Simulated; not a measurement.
The system is BaSi3Pt.

```
Pt Ba Si
1.0
    -2.21779    2.21779    5.05542
     2.21779   -2.21779    5.05542
     2.21779    2.21779   -5.05542
Pt Ba Si
1 1 3
Direct
  0.25076 0.25076 0.00000
  0.60144 0.60144 0.00000
  0.85631 0.35631 0.50000
  0.35631 0.85631 0.50000
  0.99399 0.99399 0.00000
```

The cell is a database's computed one.

| Item | Value |
| --- | --- |
| Program | unnamed code |
| Task | single point |
| Functional | PBE |
| Potentials or basis | built-in PAW |
| Cutoff | 420 eV (not typed: the program's choice for these potentials) |
| k mesh | 9 × 9 × 9 |
| Occupations | fermi-dirac, width 0.05 eV |
| Spin | no spin polarisation |

On this cell: pressure 0.2 GPa; largest force 0.178 eV/Å; band gap on the k mesh none (metal or under the smearing width).

The same run follows on a disturbed copy (atoms moved at random, drawn with an rms of 0.05 Å):

```
CELL_PARAMETERS angstrom
-2.21779 2.21779 5.05542
2.21779 -2.21779 5.05542
2.21779 2.21779 -5.05542
ATOMIC_POSITIONS crystal
Pt 0.24537 0.25249 0.99487
Ba 0.59980 0.59140 0.98730
Si 0.85420 0.35352 0.48712
Si 0.34904 0.86063 0.50189
Si 0.00242 0.98792 0.00006
```

What changes?

The energy (extrapolated to zero smearing) moves by +4.8 meV/atom; pressure 0.2 GPa; largest force 0.452 eV/Å; band gap on the k mesh none (metal or under the smearing width).

Forces in eV/Å, atoms in the order of the input:
```
Pt   0.020  0.103 -0.176
Ba   0.195  0.033 -0.061
Si   0.038  0.060 -0.095
Si  -0.315  0.047  0.321
Si   0.062 -0.243  0.012
```

Stress tensor (GPa, compression positive):
```
 0.63  0.01 -0.08
 0.01  0.09  0.06
-0.08  0.06  0.00
```

Cost: of two timed runs behind this (PBE single point; inputs of 5 atoms), the shorter took 9.2 s of wall time and the longer 61 s, on 2 threads of Arm Neoverse V2. Launch command: `dft run input.yaml --threads 2 --pin off --max-ram 5120MiB --backend cpu --events-out ev --progress --plain --runs-dir out`. The hosts were shared, so the times are rough. The program was a development build.
